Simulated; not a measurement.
Wanted: the native input for a run.

| Quantity | Value |
| --- | --- |
| Task | phonons |
| Functional | PBE |
| Potentials or basis | built-in PAW |
| Cutoff | 420 eV (not typed: the program's choice for these potentials) |
| k mesh | 6 × 6 × 4 |
| Occupations | fixed |
| Spin | no spin polarisation |

Cd2TeSe:

```
Te Cd Se
1.0
     4.49985    0.00000    0.00000
     0.00000    4.49985    0.00000
     0.00000    0.00000    6.32643
Te Cd Se
1 2 1
Direct
  0.00000 0.00000 0.50000
  0.00000 0.50000 0.23232
  0.50000 0.00000 0.76768
  0.50000 0.50000 0.00000
```

The cell comes from a database or a generator and needn't be the stable form of this composition.

One way to write it, as run:

input.yaml

```yaml
crystal:
  lattice:
    - [4.49985249, 0.0, 0.0]
    - [0.0, 4.49985249, 0.0]
    - [0.0, 0.0, 6.32643334]
  atoms:
    - { symbol: Te, position: [0.0, 0.0, 0.5] }
    - { symbol: Cd, position: [0.0, 0.5, 0.2323151] }
    - { symbol: Cd, position: [0.5, 0.0, 0.7676849] }
    - { symbol: Se, position: [0.5, 0.5, 0.0] }
hamiltonian:
  xc: pbe
  pseudopotentials: { kind: paw }
kpoints:
  mp_grid: { grid: [6, 6, 4] }
scf:
  occupations: { method: fixed }
phonons:
  method: dfpt
  dielectric: true
  rigid_motions: translations
```

Potentials or basis: built-in PAW.

Run with:

```bash
$ dft run input.yaml --threads 2 --pin off --max-ram 5632MiB --backend cpu --events-out ev --progress --plain --runs-dir out
```

It gave:

* Band gap on the k mesh: 0.46 eV, direct
* Highest phonon frequency at Γ, LO-TO splitting left out: 163 cm⁻¹

Caveat: spin-orbit coupling is left out, which moves the levels of the heavy elements.

It took 8 min on 2 threads of Intel(R) Xeon(R) Processor @ 2.50GHz (Skylake/Cascade Lake) (shared host), peak memory 1.8 GiB.
